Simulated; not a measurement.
# Al2Ru: tests of the settings

An exercise on one series of results from a longer session: the logs are not shown, and one member is left open.

Program: an electronic-structure code. Level of theory: DFT r2SCAN, scalar-relativistic, plane waves, PAW for the base; runs at other levels say so in their headings and inputs. These are calculated values, not measurements.

### The starting structure

Symmetry: Fddd, No. 70, orthorhombic system. The conventional cell has a = 4.705 Å, b = 7.980 Å, c = 8.783 Å, α = 90.00°, β = 90.00°, γ = 90.00°. Around Al (site symmetry 2) lie 5 Ru at 2.57 to 2.72 Å and 5 Al at 2.60 to 2.73 Å. Ru (site symmetry 222) has 10 Al at 2.57 to 2.72 Å in its first shell of neighbours.

Structure file:

```cif
data_structure
_symmetry_space_group_name_H-M 'Fddd:1'
_symmetry_Int_Tables_number 70
_cell_length_a 4.7049
_cell_length_b 7.9797
_cell_length_c 8.7831
_cell_angle_alpha 90.000
_cell_angle_beta 90.000
_cell_angle_gamma 90.000
_cell_volume 329.75
loop_
_atom_site_label
_atom_site_type_symbol
_atom_site_symmetry_multiplicity
_atom_site_Wyckoff_symbol
_atom_site_fract_x
_atom_site_fract_y
_atom_site_fract_z
_atom_site_occupancy
Al1 Al 16 f 0.75000 0.57906 0.25000 1
Ru1 Ru 8 b 0.75000 0.25000 0.25000 1
```

Source of the structure: the Materials Project (structure only). It is taken as it stands there.

Set-up of the first run:

File input.yaml:

```yaml
crystal:
  lattice:
    - [0.0, 3.9898374997, 4.3915250777]
    - [2.3524746913, 0.0, 4.3915250777]
    - [2.3524746913, 3.9898374997, 0.0]
  atoms:
    - { symbol: Al, position: [0.07906103, 0.42093897, 0.07906103] }
    - { symbol: Al, position: [0.42093897, 0.07906103, 0.42093897] }
    - { symbol: Al, position: [0.17093897, 0.82906103, 0.17093897] }
    - { symbol: Al, position: [0.82906103, 0.17093897, 0.82906103] }
    - { symbol: Ru, position: [0.75, 0.75, 0.75] }
    - { symbol: Ru, position: [0.5, 0.5, 0.5] }
basis:
  ecutwfc: 500
kpoints:
  mp_grid: { grid: [6, 6, 6] }
hamiltonian:
  xc: r2scan
scf:
  occupations: { method: gaussian, width: 0.1 }
output:
  forces: true
  stress: true
  eigenvalues: true
```

Command:

```console
dft run input.yaml --threads 1 --pin off --max-ram 2560MiB --backend cpu --events-out ev --progress --plain --runs-dir out
```

Among the steps run: A first look at the start; The base run, for reference; Functional: LDA; Functional: PBE; Functional: PBEsol.

One table of the session follows, with a row left open; its other results are not shown here.

It belongs to the step «The sweep of the functional side by side». 

```
functional  gap on the mesh (eV)  largest force (eV/Å)
    r2SCAN                  0.17                 0.002
       LDA                  0.07                 0.053
       PBE                  0.09                 0.028
    PBEsol                     ?                     ?
```

Estimate the missing values for PBEsol.

**Answer.** gap on the mesh (eV): 0.08; largest force (eV/Å): 0.015. In the column «gap on the mesh (eV)» it lies between LDA (0.07) and PBE (0.09).

The gap on the mesh runs from 0.07 eV (LDA) to 0.17 eV (r2SCAN).

Wall time of the runs with 6 atoms in the input, where recorded: LDA single point, 18 s; PBEsol single point, 20 s; PBE single point, 21 s; r2SCAN single point (4 runs), 9 s to 3.8 min each; r2SCAN single point with spin-orbit coupling, 6 min. They ran on one thread of Intel Xeon 6975P-C (Granite Rapids) or Intel Xeon at 2.7 GHz. The times give a sense of scale, and aren't a controlled comparison. The hosts were shared, so the times are rough. The program was a development build.
